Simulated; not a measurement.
# Equilibrium volume of Ru by functional

Space group P6_3/mmc (No. 194). a = 2.706 Å, b = 2.706 Å, c = 4.282 Å, α = 90.00°, β = 90.00°, γ = 120.00°
```json
{"atom": "Ru", "site": "2c", "symmetry": "-6m2", "x": "0.3333", "y": "0.6667", "z": "0.2500"}
```

The runs use the primitive cell with vectors (2.706, 0.000, 0.000), (-1.353, 2.343, 0.000), (0.000, 0.000, 4.282) Å, to which the k mesh refers.

Symmetry: P6_3/mmc, No. 194, hexagonal system. Conventional cell: a = 2.706 Å, b = 2.706 Å, c = 4.282 Å, α = 90.00°, β = 90.00°, γ = 120.00°. Around Ru (site symmetry -6m2) lie 12 Ru at 2.65 to 2.71 Å.

The cell is COD entry 9017842, as deposited and not checked against the literature; nothing was relaxed.

All-electron LAPW, scalar-relativistic.

Settings: a Γ-centred 14×14×8 k mesh, Fermi–Dirac smearing of 0.03 eV, basis error target 1 meV/atom, no spin polarisation.

With PBE, a Birch–Murnaghan fit over five volumes gives V0 = 13.76 Å³/atom, B0 = 312.3 GPa and B0′ = 4.84. At the listed cell (13.57 Å³/atom) the functionals give these pressures:

| functional | P (GPa) |
| --- | --- |
| PBE | 4.49 |
| LDA | -12.17 |
| PBEsol | -6.27 |
| r²SCAN | -1.95 |

Question: Taking the stiffness at this cell, B = B0 + B0′P = 334.0 GPa, to hold for all functionals, estimate each one's zero-pressure volume for this shape.

Answer: Murnaghan's form from the cell, V0 = V (1 − B0′P/B)^(−1/B0′), gives LDA 13.13, PBEsol 13.33, r²SCAN 13.50 Å³/atom, against 13.76 for PBE; in length, LDA -1.6 %, PBEsol -1.1 %, r²SCAN -0.7 % from PBE. Each functional's own stiffness differs, by 20 to 30 % at times, and the shifts of volume are uncertain by as much.

Time and hardware: 8 timed runs behind this (inputs of 2 atoms) took 16 to 46 s of wall time each (median 21 s), on one thread (processor not recorded). The program was a development build.
